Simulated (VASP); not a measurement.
ScGa3:

```xyz
4
Lattice="4.0950 0.0000 0.0000 0.0000 4.0950 0.0000 0.0000 0.0000 4.0950" Properties=species:S:1:pos:R:3 pbc="T T T"
Ga    2.0475    2.0475    0.0000
Ga    2.0475    0.0000    2.0475
Ga    0.0000    2.0475    2.0475
Sc    0.0000    0.0000    0.0000
```

```yaml
Program: VASP 6.6.1
Task: relaxation of cell and atoms
Functional: PBEsol
Potentials_or_basis: VASP PAW PBE potentials, release 64 (Ga_d, Sc_sv)
Cutoff: 600 eV
k_mesh: 5 × 5 × 5
Occupations: methfessel-paxton, width 0.2 eV
Spin: spin-orbit coupling, no magnetisation
```

At the start: pressure -3.1 GPa; volume 17.17 Å³/atom.

Question: How do energy, volume and symmetry change on relaxing?

Answer: Over 4 steps the energy falls by 5.5 meV/atom and the volume is 16.56 Å³/atom (-3.5 %); space group Pm-3m (No. 221, to 0.05 Å).

Step by step:
```tsv
step	energy change (eV)	largest force (eV/Å)	pressure (GPa)	volume (Å³)
1	0.0000	0.0000	-3.06	68.67
2	-0.0042	0.0000	-2.79	68.43
3	-0.0219	0.0000	0.17	66.11
4	-0.0220	0.0000	0.00	66.24
```

Final structure:
```yaml
crystal:
  lattice:
    - [4.04607, 0.00000, 0.00000]
    - [0.00000, 4.04607, 0.00000]
    - [0.00000, 0.00000, 4.04607]
  atoms:
    - { symbol: Ga, position: [0.50000, 0.50000, 0.00000] }
    - { symbol: Ga, position: [0.50000, 0.00000, 0.50000] }
    - { symbol: Ga, position: [0.00000, 0.50000, 0.50000] }
    - { symbol: Sc, position: [0.00000, 0.00000, 0.00000] }
```

Caveat: the PAW data sets were made with another functional, which shifts forces and pressure a little.

The PBEsol cell relaxation with spin-orbit coupling behind this (4 atoms in its input) took 11 min (wall time) on one MPI rank of AMD EPYC 9R45 (Zen 5). The host was shared with other jobs.
